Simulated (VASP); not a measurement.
The system is LaMg.

```
CELL_PARAMETERS angstrom
4.01718 0.00000 0.00000
0.00000 4.01718 0.00000
0.00000 0.00000 4.01718
ATOMIC_POSITIONS crystal
La 0.50000 0.50000 0.50000
Mg 0.00000 0.00000 0.00000
```

The cell isn't the ideal one: cell and atoms relaxed from 1.04 times the given volume.

```yaml
Program: VASP 6.6.1
Task: relaxation of cell and atoms
Functional: PBE
Potentials_or_basis: VASP PAW PBE potentials, release 64 (La, Mg)
Cutoff: 600 eV
k_mesh: 8 × 8 × 8
Occupations: fermi-dirac, width 0.05 eV
Spin: no spin polarisation
```

At the start: pressure -1.2 GPa; volume 32.41 Å³/atom.

Question: Where does the relaxation end?

Answer: Over 11 steps the energy falls by 4.5 meV/atom and the volume is 31.25 Å³/atom (-3.6 %); space group Pm-3m (No. 221, to 0.05 Å).

Step by step:
| step | energy change (eV) | largest force (eV/Å) | pressure (GPa) | volume (Å³) |
| --- | --- | --- | --- | --- |
| 1 | 0.0000 | 0.0000 | -1.19 | 64.83 |
| 2 | -0.0089 | 0.0000 | -0.08 | 62.60 |
| 3 | -0.0090 | 0.0000 | 0.11 | 62.44 |
| 4 | -0.0090 | 0.0000 | -0.07 | 62.53 |
| 5 | -0.0090 | 0.0000 | -0.03 | 62.52 |
| 6 | -0.0090 | 0.0000 | -0.04 | 62.52 |
| 7 | -0.0090 | 0.0000 | -0.03 | 62.52 |
| 8 | -0.0090 | 0.0000 | -0.03 | 62.51 |
| 9 | -0.0090 | 0.0000 | -0.03 | 62.51 |
| 10 | -0.0090 | 0.0000 | -0.04 | 62.51 |
| 11 | -0.0090 | 0.0000 | -0.02 | 62.50 |

Final structure:
```yaml
crystal:
  lattice:
    - [3.96850, 0.00000, 0.00000]
    - [0.00000, 3.96850, 0.00000]
    - [0.00000, 0.00000, 3.96850]
  atoms:
    - { symbol: La, position: [0.50000, 0.50000, 0.50000] }
    - { symbol: Mg, position: [0.00000, 0.00000, 0.00000] }
```

Run time: the PBE cell relaxation behind this (2 atoms in its input) took 4.2 min of wall time on one MPI rank of Intel Xeon Platinum 8375C (Ice Lake). The command was `mpirun -np 1 vasp_std > vasp.out`. The host was shared with other jobs.
